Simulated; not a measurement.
EuGe3Ir, 5 atoms in the cell. The structure is tetragonal, space group I4mm (No. 107). The conventional cell has a = 4.472 Å, b = 4.472 Å, c = 10.135 Å, α = 90.00°, β = 90.00°, γ = 90.00°. Around Ir (site symmetry 4mm) lie 5 Ge at 2.40 to 2.47 Å. Eu (site symmetry 4mm) has 12 Ge at 3.28 to 3.42 Å and 5 Ir at 3.52 Å as nearest neighbours. Ge (site symmetry 4mm) has 1 Ir at 2.40 Å as nearest neighbours. Ge (site symmetry 2mm) is surrounded by 2 Ir at 2.47 Å and 2 Ge at 2.77 Å. The cell is a database's computed one.

| Item | Value |
| --- | --- |
| Program | unnamed code |
| Task | band structure |
| Functional | PBEsol |
| Potentials or basis | built-in PAW |
| Cutoff | 420 eV (not typed: the program's choice for these potentials) |
| k mesh | 8 × 8 × 8 |
| Occupations | fermi-dirac, width 0.05 eV |
| Spin | collinear spin, ferromagnetic start |
| Starting moments | [0.6, 7.0, 0.0, 0.0, 0.0] μB |
| Path | [["G", "X", "Y", "S", "G", "Z", "S1", "N", "P", "Y1", "Z"], ["X", "P"]] |
| Points for each segment of the path | 14 |

Potentials or basis: built-in PAW.

Command:

```console
$ dft run input.yaml --threads 2 --pin off --max-ram 5632MiB --backend cpu --events-out ev --progress --plain --runs-dir out
```

Hardware: 2 threads of Intel(R) Xeon(R) 6975P-C (Granite Rapids), on a shared host.

**Question.** Estimate the wall time of this run.

**Answer.** Run time: 86 s on 2 threads of Intel(R) Xeon(R) 6975P-C (Granite Rapids), with other jobs on the host, peak memory 0.98 GiB. Counts: scf iterations 16, plane waves 1985, k points 59, bands 50.
